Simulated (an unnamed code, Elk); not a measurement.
Sb by two all-electron programs

```
CELL_PARAMETERS angstrom
3.16000 0.00000 0.00000
0.00000 3.16000 0.00000
0.00000 0.00000 3.16000
ATOMIC_POSITIONS crystal
Sb 0.00000 0.00000 0.00000
```

The cell is COD entry 9013008, as deposited and not checked against the literature; nothing was relaxed.

Spin–orbit coupling is left out, though it moves levels of the heavy atoms by tenths of an eV or more.

All numbers are computed: DFT, PBE, all-electron LAPW, scalar-relativistic (unnamed code); DFT, PBE, all-electron APW+lo, Dirac cores, scalar-relativistic bands (Elk 11.2.3 with local patches).

For LAPW: a Γ-centred 13×13×13 k mesh, Fermi–Dirac smearing of 0.05 eV, basis error target 1 meV/atom, no spin polarisation. Elk uses a Γ-centred 9×9×9 k mesh, Fermi–Dirac smearing of 0.0272 eV, R·Kmax = 8 on the mean sphere radius, lmax = 10.

Levels are in eV from the Fermi level of each run, named by the unnamed code's filling and matched by band index.

(1) Give the gap or its absence and band levels at some symmetry points as each program finds them.

(2) How closely do the listed levels (all under 8 eV) agree, and where least?

Answers

(1) Gap: none: with an odd electron count and no spin polarisation the bands can't all be full, a metal in this set-up (spin order or a larger cell could open a gap).
```
                                         quantity  unnamed      Elk  difference
  highest filled level at Γ (0.000, 0.000, 0.000)  -12.026  -12.045      -0.019
    lowest empty level at Γ (0.000, 0.000, 0.000)    3.066    3.053      -0.013
third level below zero at R (0.500, 0.500, 0.500)   -1.566   -1.585      -0.019
    lowest empty level at R (0.500, 0.500, 0.500)    4.911    4.896      -0.015
third level below zero at M (0.500, 0.500, 0.000)   -7.466   -7.484      -0.018
  highest filled level at M (0.500, 0.500, 0.000)   -3.346   -3.364      -0.018
    lowest empty level at M (0.500, 0.500, 0.000)    2.341    2.328      -0.013
```

(2) On average within 16 meV; the largest difference is 19 meV, for the third level below zero at R (0.500, 0.500, 0.500). Mesh, smearing or basis can differ between the runs, so the differences give a measure of numerical error and don't rank the programs.

Wall time: unnamed code, 5.5 s on one thread (processor not recorded). Time covers all that its run computed. Some hosts were shared, so the times are rough. The unnamed code was a development build.
